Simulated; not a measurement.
# Trigonal deformation path in CsCaBr₃

These are results of DFT PBE, scalar-relativistic, plane waves, PAW, not measurements. The runs took a 420 eV cutoff, a Γ-centred 6×6×6 mesh and Gaussian smearing (0.05 eV). Spin–orbit coupling is left out, which matters for the heavy elements here. No spin polarisation. Energies are free energies at this smearing, counted from the undisturbed cell; pressure is positive in compression.

The starting cell (as given, not relaxed at this level; it stands at 0.6 GPa, and it needn't be the usual structure):

```
CELL_PARAMETERS angstrom
5.70867 0.00000 0.00000
0.00000 5.70867 0.00000
0.00000 0.00000 5.70867
ATOMIC_POSITIONS crystal
Cs 0.00000 0.00000 0.00000
Ca 0.50000 0.50000 0.50000
Br 0.50000 0.00000 0.50000
Br 0.00000 0.50000 0.50000
Br 0.50000 0.50000 0.00000
```

At fixed volume and fractional coordinates, lengths along (0.577, 0.577, 0.577) are scaled against those across it; ρ is that ratio over its starting value.

| ρ | ΔE (meV/atom) |
| --- | --- |
| 0.500 | 625.9 |
| 0.600 | 337.1 |
| 0.710 | 151.6 |
| 0.850 | 33.9 |
| 0.930 | 6.7 |
| 1.000 | 0.0 |
| 1.080 | 7.7 |
| 1.200 | 44.3 |
| 1.410 | 170.9 |
| 1.700 | 469.5 |
| 2.000 | 923.8 |

(1) Predict the gap on the mesh (eV) at each point.

Answers

(1)
| ρ | gap on the mesh (eV) |
| --- | --- |
| 0.500 | 1.40 |
| 0.600 | 2.34 |
| 0.710 | 3.24 |
| 0.850 | 4.03 |
| 0.930 | 4.34 |
| 1.000 | 4.48 |
| 1.080 | 4.35 |
| 1.200 | 3.96 |
| 1.410 | 3.03 |
| 1.700 | 1.55 |
| 2.000 | 0.00 |
Where the gap reads zero the k-mesh, chosen for the insulator, is on the coarse side.

Symmetry holds off the tilts and polar distortions that many cubic perovskites undergo.

Cost: 11 of the runs behind this (PBE single point; inputs of 5 atoms) took 6 to 9.5 s of wall time each (median 8.8 s), on one thread (processor not recorded). The program was a development build.
